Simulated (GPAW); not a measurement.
The system is VSe2.

```
Se V
1.0
     3.35500    0.00000    0.00000
    -1.67750    2.90552    0.00000
     0.00000    0.00000    6.13400
Se V
2 1
Direct
  0.66667 0.33333 0.75000
  0.33333 0.66667 0.25000
  0.00000 0.00000 0.00000
```

Base run:

| Quantity | Value |
| --- | --- |
| Program | GPAW 26.7.0 |
| Functional | PBEsol |
| Potentials or basis | PAW data sets generated in the run's folder for this functional |
| Cutoff | 450 eV |
| Basis | pw |
| k mesh | 7 × 7 × 4 |
| Occupations | fermi-dirac, width 0.05 eV |
| Spin | collinear spin, ferromagnetic start |
| Starting moments | [0.0, 0.0, 3.0] μB |

Its results: band gap on the k mesh none (metal or under the smearing width); pressure -1.4 GPa; net moment 0.61 μB per cell; site moments Se -0.03; V +0.60 μB; largest force 0.211 eV/Å.

**Question.** The run is repeated on the same cell with these changes: functional from PBEsol to LDA; potentials or basis from PAW data sets generated in the run's folder for this functional to the program's PAW data sets (release 1.2.1) made for this functional. What comes out?

**Answer.** Band gap on the k mesh none (metal or under the smearing width); pressure -4.6 GPa; net moment 0.48 μB per cell; site moments Se -0.01; V +0.45 μB; largest force 0.036 eV/Å.

Caveats: the cutoff is short for stress and forces, so pressures can be off by a GPa or more; this functional lacks dispersion, which binds the layers, so the pressure and a relaxed spacing across them are unreliable (some runs).

Not every run made on this cell is shown here.

Wall time of the runs with 3 atoms in the input: PBEsol single point, 45 s on one thread of Arm Neoverse V2; LDA single point, 46 s on one thread of Arm Neoverse V1. The times give a sense of scale, and aren't a controlled comparison. The hosts were shared with other jobs.
